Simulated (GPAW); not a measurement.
Runs of GPAW 26.7.0 on YbP. Symmetry: Fm-3m, No. 225, cubic system. Conventional cell: a = 5.551 Å, b = 5.551 Å, c = 5.551 Å, α = 90.00°, β = 90.00°, γ = 90.00°. Yb (site symmetry m-3m) has 6 P at 2.78 Å as nearest neighbours. P (site symmetry m-3m) has 6 Yb at 2.78 Å as nearest neighbours. 

```csv
spin,fixed moment (μB),pressure (GPa),moment (μB)
"collinear, ferromagnetic start",0.5,3.6,0.50
"collinear, ferromagnetic start",0.75,3.8,0.75
"collinear, ferromagnetic start",1.25,(a),1.25
"collinear, zero start",0.0,3.4,0.00
"collinear, ferromagnetic start",0.25,3.4,0.25
"collinear, ferromagnetic start",1.0,4.0,1.00
```

Alike in all rows: task single point; level PBE; potentials or basis GPAW PAW data sets (gpaw-data 1.2.1), pw; cell as given; k mesh 8 × 8 × 8; cutoff (eV) 800; smearing fermi-dirac 0.05 eV.

**Question.** Estimate the missing entries.

**Answer.** (a) 3.5.

Caveats: one-centre terms of the f shell are cut off; the total moment is fixed, so each spin has its own Fermi level.

Timing: 6 timed runs behind this (PBE single point; inputs of 2 atoms) took 2 to 2.6 min of wall time each (median 2.1 min), on one thread of Arm Neoverse V1. The hosts were shared, so the times are rough.
